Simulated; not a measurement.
## What DFT gives for K₂OsCl₆

```xyz
9
Lattice="0.0000 4.8232 4.8232 4.8232 0.0000 4.8232 4.8232 4.8232 0.0000" Properties=species:S:1:pos:R:3 pbc="T T T"
K     2.4116    2.4116    2.4116
K     7.2348    7.2348    7.2348
Os    0.0000    0.0000    0.0000
Cl    2.3441    4.8232    4.8232
Cl    4.8232    2.3441    4.8232
Cl    7.3024    4.8232    4.8232
Cl    4.8232    7.3024    4.8232
Cl    4.8232    4.8232    2.3441
Cl    4.8232    4.8232    7.3024
```

Level: PBE, no spin polarisation; 420 eV; 6×6×6 Γ-centred mesh; fermi-dirac occupations (width 0.1 eV); the program, fixed geometry.

Is it stable against the elements?

-1.17 eV an atom against the elements' usual phases (free molecules for gases, crystals otherwise, with no correction for O₂ or N₂), so it is bound against them; other compounds may still compete. Relaxing would lower it.

Which element gives electrons and which takes them?

Bader charges in e: K +0.87, Os +1.34, Cl -0.51. In the mean Os gives up most and Cl takes most.

What do density and ELF say about some of the short contacts?

Os–Cl at 2.34 Å: least valence density 0.65 e/Å³ and ELF 0.27 there. K–Cl at 3.41 Å: least valence density 0.04 e/Å³ and ELF 0.02 there. Both are smooth PAW fields, read partly inside the augmentation spheres.

Where is the largest force?

The largest is on Cl7 (and as large on other atoms): 0.14 eV/Å, components (0.00, 0.14, 0.00). It makes 0° with the line to a nearest neighbour, Os3 at 2.34 Å, pointing towards it.

What happens at the Fermi level?

It is a metal, with about 10 states/eV a cell as the mean within 0.25 eV of the Fermi level, mostly Os d (63 %) and Cl p (35 %).

Origin: a database entry at a rescaled volume. Caveats: many states at the Fermi level without spin polarisation, so a magnetic state may lie lower; the Fermi level lies in a narrow band between gaps, which spin or distortion may split; correlation that this level lacks may open a gap in such a compound.

The run behind this (9 atoms in its input) took 66 s of wall time on one thread (processor not recorded). The program was a development build.
